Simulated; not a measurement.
**Which way does TlBr + AgCl ⇌ TlCl + AgBr run?**

Plane-wave DFT with scalar-relativistic PAW potentials, cutoff 420 eV, Γ-centred meshes chosen by cell and gap, Gaussian smearing with energies taken to zero width. Every cell was relaxed (cell and atoms) in a run of its own, within the symmetry of its start. Functional: PBE.

Total energies hold large constants for each element; a whole number of eV per atom of each element is taken off below, which cancels in a balanced reaction.

| compound | lowest structure computed | structures tried | V (Å³/atom) | gap on mesh (eV) | E (eV per formula unit, common shift removed) |
| --- | --- | --- | --- | --- | --- |
| TlBr | Fm-3m | 4 | 38.82 | 2.30 | -2.0968 |
| AgCl | P6_3mc | 10 | 27.83 | 1.31 | -0.9515 |
| TlCl | Fm-3m | 4 | 34.79 | 2.55 | -2.7035 |
| AgBr | P6_3mc | 8 | 31.44 | 1.14 | -0.4461 |

Question: Work out the reaction energy at 0 K.

Answer: ΔE = E(TlCl) + E(AgBr) − E(TlBr) − E(AgCl) = -0.101 eV, or -10 kJ per mole of reaction (-25 meV/atom). The right side is lower: Tl takes Cl and Ag takes Br. Pauling's electronegativities (Tl 1.62, Ag 1.93; Br 2.96, Cl 3.16) would pair Tl with Cl, the most ionic bond; the result follows that. All four are computed as solids; where they are solids at ordinary conditions entropy changes little. A lower structure that wasn't tried would shift the value, and mixed crystals may lie lower than either side. This functional puts TlBr lowest in Fm-3m, which isn't its usual phase at room temperature. This functional puts AgCl lowest in P6_3mc, which isn't its usual phase at room temperature. This functional puts TlCl lowest in Fm-3m, which isn't its usual phase at room temperature. This functional puts AgBr lowest in P6_3mc, which isn't its usual phase at room temperature.

Spin-orbit coupling is left out, which matters for the bands of heavy elements. An odd mesh misses points on the zone edge, so a gap read on it can be too wide. For Tl, Pb and Bi spin-orbit coupling shifts energies too.

Time and hardware: 4 timed runs behind this (PBE cell relaxation; inputs of 2 to 4 atoms) took 8.1 to 36 s of wall time each, on one thread of Arm Neoverse V2 or Intel Xeon Platinum 8488C (Sapphire Rapids), where recorded. Launch command of the longest: `dft run input.yaml --threads 1 --pin off --max-ram 2560MiB --backend cpu --events-out ev --progress --plain --runs-dir out`. Some hosts were shared, so the times are rough. The program was a development build.
